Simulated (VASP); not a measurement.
The system is AgAu3.

```xyz
4
Lattice="4.1216 0.0000 0.0000 0.0000 4.1216 0.0000 0.0000 0.0000 4.1216" Properties=species:S:1:pos:R:3 pbc="T T T"
Ag    2.0608    2.0608    2.0608
Au    2.0608    0.0000    0.0000
Au    0.0000    2.0608    0.0000
Au    0.0000    0.0000    2.0608
```

The cell comes from a database or a generator and needn't be the stable form of this composition.

```yaml
Program: VASP 6.6.1
Task: relaxation of cell and atoms
Functional: PBE
Potentials_or_basis: VASP PAW PBE potentials, release 64 (Ag, Au)
Cutoff: 600 eV
k_mesh: 10 × 10 × 10
Occupations: gaussian, width 0.1 eV
Spin: no spin polarisation
```

At the start: pressure 2.7 GPa; volume 17.50 Å³/atom.

Where does the relaxation end?

Over 3 steps the energy falls by 3.1 meV/atom and the volume is 17.87 Å³/atom (+2.1 %); space group Pm-3m (No. 221, to 0.05 Å).

The path:
```csv
step,energy change (eV),largest force (eV/Å),pressure (GPa),volume (Å³)
1,0.0000,0.0000,2.72,70.02
2,0.0011,0.0000,-2.65,73.07
3,-0.0124,0.0000,0.00,71.49
```

Final structure:
```xyz
4
Lattice="4.1503 0.0000 0.0000 0.0000 4.1503 0.0000 0.0000 0.0000 4.1503" Properties=species:S:1:pos:R:3 pbc="T T T"
Ag    2.0752    2.0752    2.0752
Au    2.0752    0.0000    0.0000
Au    0.0000    2.0752    0.0000
Au    0.0000    0.0000    2.0752
```

Timing: the PBE cell relaxation behind this (4 atoms in its input) took 2.7 min of wall time on one MPI rank of AMD EPYC 9R45 (Zen 5). Launch command: `mpirun -np 1 vasp_std > vasp.out`. The host was shared, so the time is rough.
